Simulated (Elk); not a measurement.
## CuAu: near-edge spectrum at the Cu L3 edge

```
Cu Au
1.0
     2.80000    0.00000    0.00000
     0.00000    2.80000    0.00000
     0.00000    0.00000    3.67000
Cu Au
1 1
Cartesian
  1.4000 1.4000 1.8350
  0.0000 0.0000 0.0000
```

Atoms are numbered in the order listed.

The cell comes from COD entry 9004223, which wasn't checked; take it as a given geometry.

Level of theory: DFT, PBE, all-electron APW+lo, Dirac cores, scalar-relativistic bands with second-variational spin-orbit coupling in Elk 11.2.3 with local patches.

Settings: a Γ-centred 10×10×8 k mesh, Fermi–Dirac smearing of 0.272 eV, R·Kmax = 8 on the mean sphere radius, lmax = 10, no spin polarisation; no run of a second program bears this one out, and levels, gaps and moments can depend on Elk's basis and start; Elk's second-variational spin–orbit coupling lacks p1/2 local orbitals, so p splittings of heavy atoms come out low, by 10 to 20 %.

The Cu 2p shell is put among the bands by a local orbital, and Im ε is summed over dipole transitions between independent particles: no core hole and no many-body shifts, Lorentzian width 0.27 eV, then smoothed by a Gaussian of σ = 0.45 eV. The mean is that of the xx, yy and zz components. Energies count from the threshold (the core level to the lowest empty state), 908 eV on the Kohn–Sham scale; measured edges lie higher. Transitions from the deeper spin–orbit partner start 20.2 eV higher and lie outside the range shown. Heights depend on the basis, and the smearing of the occupations adds weight just under the threshold. Peak positions grow less certain, by 1 to 2 eV, past some 12 eV over an onset, and fine ripples come from the finite k mesh.

Intensity scaled to 100 at the maximum of the mean:

```tsv
E − threshold (eV)	mean	E ∥ x	E ∥ y	E ∥ z
-1.4	17	17	17	17
-0.2	62	62	62	62
1.0	100	101	101	99
2.2	86	87	87	84
3.4	83	80	80	90
4.6	77	77	77	79
5.8	70	72	72	65
6.9	66	69	69	60
8.1	70	72	72	65
9.3	69	68	68	70
10.5	80	78	78	83
11.7	67	65	65	70
12.9	74	72	72	78
14.1	70	70	70	71
15.3	71	74	74	65
16.5	70	73	73	64
17.7	58	56	56	61
```

Q: List the distinct peaks of the mean spectrum (prominence of 5 units or more within this range), on the full energy grid.

A: 1.0 eV (100), 3.8 eV (85), 10.3 eV (80), 13.1 eV (75).

Run time: the Elk run behind this (2 atoms in its input) took 18 min of wall time on one thread (processor not recorded). The command was `OMP_NUM_THREADS=1 elk`.
